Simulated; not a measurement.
# Sr2Bi2Se3O2: field gradients at two levels of theory

Cell: a COD entry whose atoms were relaxed with PBE, the cell held.

Space group C2/m (No. 12); a = 13.4373, b = 4.0848, c = 9.4995 Å, β = 122.86°.

```csv
site,Wyckoff,site symmetry,x,y,z
Sr,4i,m,0.1068,0.0000,0.8979
Bi,4i,m,0.3087,0.0000,0.3666
Se9,2c,2/m,0.0000,0.0000,0.5000
Se11,4i,m,0.3743,0.0000,0.7825
O,4i,m,0.6875,0.0000,0.8527
```

One atom of each set is listed; the run and its k-mesh use a cell of 18 atoms with edges of 9.50, 4.08, 13.44 Å.

First run. Method: Kohn–Sham DFT, PBE, plane waves and PAW, scalar-relativistic, 420 eV cutoff, Γ-centred 3×6×2 k-points, Fermi–Dirac smearing 0.02 eV.

```csv
site,V_zz (10²¹ V/m²),η
Sr,5.74,0.48
Bi,-25.5,0.14
Se9,-21.4,0.37
Se11,-15.21,0.07
O,8.14,0.01
```

Second run. The same atoms and settings, except that the functional is r2SCAN and the cutoff is 500 eV.

(1) Given the first result, estimate the second.

Results:

(1) 

```tsv
site	V_zz	η	change of V_zz
Sr	6.01	0.47	+0.27
Bi	-28.7	0.15	-3.17
Se9	-21.5	0.37	-0.06
Se11	-15.34	0.05	-0.13
O	8.59	0.00	+0.45
```

The largest change of V_zz is on Bi, from -25.5 to -28.7. In per cent, |V_zz| changes by +5 on Sr, +12 on Bi, 0 to +1 on Se, +5 on O (all sites that start above 0.5).

For the first run: Spin–orbit coupling is left out, which by the program's warning shifts gradients at and beside Bi by some per cent, and by up to a factor of two.
For the second run: The largest force is 0.4 eV/Å, so the atoms aren't at the calculated equilibrium and relaxing them would move these values. Spin–orbit coupling is left out, which by the program's warning shifts gradients at and beside Bi by some per cent, and by up to a factor of two.

Timing: of two timed runs behind this (inputs of 18 atoms), the shorter took 52 s of wall time and the longer 77 s, on one thread of AMD EPYC 9B45 (Zen 5). Launch command: `dft run input.yaml --threads 1 --pin off --max-ram 3072MiB --backend cpu --events-out ev --progress --plain --runs-dir out`. The hosts were shared with other jobs. The program was a development build.
